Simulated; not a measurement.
The system is MnI2.

```xyz
3
Lattice="4.1600 0.0000 0.0000 -2.0800 3.6027 0.0000 0.0000 0.0000 6.8200" Properties=species:S:1:pos:R:3 pbc="T T T"
I     2.0800    1.2009    5.1150
I     0.0000    2.4018    1.7050
Mn    0.0000    0.0000    0.0000
```

Base run:

| Property | Result |
| --- | --- |
| Program | unnamed code |
| Functional | PBEsol |
| Potentials or basis | all-electron PAW datasets made for the crystal |
| Cutoff | 260 eV (chosen from the basis error) |
| k mesh | 7 × 7 × 4 |
| Occupations | fermi-dirac, width 0.05 eV |
| Spin | collinear spin, ferromagnetic start |
| Starting moments | [0.0, 0.0, 4.0] μB |

Its results: band gap on the k mesh 1.12 eV, indirect (least direct gap 1.26 eV); pressure -2.5 GPa; net moment 5.00 μB per cell; site moments I +0.10; Mn +4.49 μB; largest force 0.532 eV/Å.

The run is repeated on the same cell with these changes: potentials or basis from all-electron PAW datasets made for the crystal to all-electron LAPW, non-relativistic; cutoff from 260 eV (chosen from the basis error) to 189 eV (chosen from the basis error). What comes out?

Band gap on the k mesh 1.05 eV, indirect (least direct gap 1.20 eV); pressure -2.1 GPa; net moment 5.00 μB per cell; site moments I +0.13; Mn +4.55 μB; largest force 0.507 eV/Å.

Caveats: spin-orbit coupling is left out, which moves the levels of the heavy elements; the cell's inner coordinates are idealised or old, which leaves forces on the atoms; this functional lacks dispersion, which binds the layers, so the pressure and a relaxed spacing across them are unreliable; relativity is left out, which matters for the heavier elements (some runs).

The runs don't all hold the same shells in valence.

Time and hardware: of two timed runs behind this (PBEsol band structure; inputs of 3 atoms), the shorter took 16 s of wall time and the longer 20 s, on 4 threads of Arm Neoverse V1. Launch command: `dft run input.yaml --threads 4 --pin off --max-ram 12288MiB --backend cpu --events-out ev --progress --plain --runs-dir out`. The hosts were shared, and the program was a development build.
